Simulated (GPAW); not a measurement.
Input of a GPAW 26.7.0 run:

The input run.py:

```python
from ase import Atoms
from ase.eos import EquationOfState
from ase.io import Trajectory
from ase.units import GPa
from gpaw import GPAW, PW

atoms = Atoms(['Cd', 'S'],
              cell=[[0.0, 2.753244, 2.753244],
                    [2.753244, 0.0, 2.753244],
                    [2.753244, 2.753244, 0.0]],
              scaled_positions=[[0.0, 0.0, 0.0],
                                [0.5, 0.5, 0.5]],
              pbc=True)

traj = Trajectory('eos.traj', 'w')
volumes, energies = [], []
for x in [0.94, 0.96, 0.98, 1.0, 1.02, 1.04, 1.06]:
    a = atoms.copy()
    a.set_cell(atoms.cell * x**(1 / 3), scale_atoms=True)
    calc = GPAW(mode=PW(600),
                xc='MGGA_X_R2SCAN+MGGA_C_R2SCAN',
                kpts={'size': (8, 8, 8), 'gamma': True},
                occupations={'name': 'fermi-dirac', 'width': 0.05},
                nbands=18,
                convergence={'density': 1e-05, 'energy': 1e-05},
                maxiter=150,
                txt=f'eos-{x:.2f}.txt')
    a.calc = calc
    energies.append(a.get_potential_energy(force_consistent=True))
    volumes.append(a.get_volume())
    p = -a.get_stress()[:3].mean() / GPa
    calc.write(f'eos-{x:.2f}.gpw')
    traj.write(a)
    print(f'{x:.2f} {volumes[-1]:10.4f} A^3 {energies[-1]:14.6f} eV {p:9.3f} GPa', flush=True)

v0, e0, B = EquationOfState(volumes, energies, eos='birchmurnaghan').fit()
print(f'V0 = {v0:.4f} A^3, E0 = {e0:.6f} eV, B0 = {B / GPa:.2f} GPa')
```

Potentials or basis: GPAW PAW data sets (gpaw-data 1.2.1), pw.

The run is started by

```bash
$ OMP_NUM_THREADS=1 python run.py
```

Q: Predict the bulk modulus.

A: 83 GPa (rough).

Q: Estimate the equilibrium volume.

A: 20.26 Å³/atom (rough: see the caveat).

Energy against volume, from the lowest point:
```csv
volume (Å³/atom),energy (meV/atom)
19.618,5.20
20.036,0.22
20.453,0.00
20.871,3.98
21.288,11.73
21.705,22.84
22.123,36.90
```

Caveat: the PAW data sets were made with another functional, which shifts forces and pressure a little.

Timing: a run of the r2SCAN equation of state behind this (2 atoms in its input) took 7.7 min of wall time on one thread of Arm Neoverse V2. The host was shared with other jobs, which can slow a run.
